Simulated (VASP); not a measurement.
# SrZrO3: single point with PBE

Crystal: SrZrO3.

```
CELL_PARAMETERS angstrom
4.17222 0.00000 0.00000
0.00000 4.17222 0.00000
0.00000 0.00000 4.17222
ATOMIC_POSITIONS crystal
Sr 0.50000 0.50000 0.50000
Zr 0.00000 0.00000 0.00000
O 0.00000 0.50000 0.00000
O 0.00000 0.00000 0.50000
O 0.50000 0.00000 0.00000
```

Measurements of this composition are mostly on another form, of space group No. 62.

```json
{
  "Program": "VASP 6.6.1",
  "Task": "single point",
  "Functional": "PBE",
  "Potentials or basis": "VASP PAW PBE potentials, release 64 (Sr_sv, Zr_sv, O)",
  "Cutoff": "520 eV",
  "k mesh": "6 × 6 × 6",
  "Occupations": "gaussian, width 0.02 eV",
  "Spin": "no spin polarisation",
  "Dipole correction": "no",
  "Further INCAR settings": "ALGO = Fast; EDIFF = 1e-06; NBANDS = 28"
}
```

```yaml
Pressure: 0.3 GPa
Band_gap_on_the_k_mesh: 3.31 eV, indirect (least direct gap 3.63 eV)
```

Levels at points of the mesh, in eV from the valence-band top:
| k point | band 16 | band 17 | band 18 | band 19 | band 20 | band 21 | band 22 | band 23 | band 24 | band 25 |
| --- | --- | --- | --- | --- | --- | --- | --- | --- | --- | --- |
| (0.00, 0.00, 0.00) | -0.97 | -0.97 | -0.32 | -0.32 | -0.32 | 3.31 | 3.31 | 3.31 | 4.47 | 4.95 |
| (0.50, 0.00, 0.00) | -1.83 | -1.83 | -1.59 | -0.46 | -0.46 | 3.73 | 5.77 | 5.77 | 6.28 | 6.47 |
| (0.50, 0.50, 0.00) | -2.34 | -1.39 | -1.39 | -0.79 | -0.07 | 5.76 | 5.76 | 6.49 | 6.51 | 7.57 |
| (0.50, 0.50, 0.50) | -3.38 | -3.38 | 0.00 | 0.00 | 0.00 | 6.04 | 6.04 | 6.04 | 7.11 | 7.11 |

It took 67 s on 1 thread of AMD EPYC 9R45 (Zen 5), with other jobs on the host, peak memory 0.17 GiB.

A k mesh can miss the band edges. Expect the measured gap to be larger: semilocal functionals such as PBE lack the derivative discontinuity.
